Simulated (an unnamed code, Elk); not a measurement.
## LaP by two all-electron programs

```
La P
1.0
     0.00000    3.01250    3.01250
     3.01250    0.00000    3.01250
     3.01250    3.01250    0.00000
La P
1 1
Direct
  0.00000 0.00000 0.00000
  0.50000 0.50000 0.50000
```

Atom numbers follow the list: La1, P2.

The cell is COD entry 1538844, as deposited and not checked against the literature; nothing was relaxed.

Spin–orbit coupling is left out, though it moves levels of the heavy atoms by tenths of an eV or more.

All numbers are computed: DFT, PBE, all-electron LAPW, scalar-relativistic (unnamed code); DFT, PBE, all-electron APW+lo, Dirac cores, scalar-relativistic bands (Elk 11.2.3 with local patches).

For LAPW: a Γ-centred 10×10×10 k mesh, Fermi–Dirac smearing of 0.03 eV, basis error target 1 meV/atom, no spin polarisation. Elk uses a Γ-centred 10×10×10 k mesh, Fermi–Dirac smearing of 0.0272 eV, R·Kmax = 8 on the mean sphere radius, lmax = 10; local orbitals for empty d or f shells were added to the species files.

Levels are in eV from the Fermi level of each run, named by the unnamed code's filling and matched by band index.

| quantity | unnamed code | Elk | difference |
| --- | --- | --- | --- |
| third level below zero at X (0.500, 0.000, 0.500) | -0.123 | -0.119 | +0.004 |
| highest filled level at X (0.500, 0.000, 0.500) | -0.087 | -0.087 | 0.000 |
| lowest empty level at X (0.500, 0.000, 0.500) | 2.901 | 2.906 | +0.005 |
| third level below zero at U (0.625, 0.250, 0.625) | -1.599 | -1.597 | +0.002 |
| highest filled level at U (0.625, 0.250, 0.625) | -0.923 | -0.918 | +0.005 |
| lowest empty level at U (0.625, 0.250, 0.625) | 1.374 | 1.376 | +0.002 |
| third empty level at U (0.625, 0.250, 0.625) | 2.827 | 2.832 | +0.005 |
| third level below zero at Γ (0.000, 0.000, 0.000) | -15.275 | -15.268 | +0.007 |
| highest filled level at Γ (0.000, 0.000, 0.000) | -9.173 | -9.171 | +0.002 |
| lowest empty level at Γ (0.000, 0.000, 0.000) | 0.082 | 0.087 | +0.005 |

(1) How closely do the listed levels (all under 8 eV) agree, and where least?

Answers

(1) On average within 4 meV; the largest difference is 7 meV, for the third level below zero at Γ (0.000, 0.000, 0.000). Mesh, smearing or basis can differ between the runs, so the differences give a measure of numerical error and don't rank the programs.

Wall time of the runs with 2 atoms in the input: unnamed code, 19 s on one thread of Arm Neoverse V1. The hosts were shared, so the times are rough. The unnamed code was a development build.
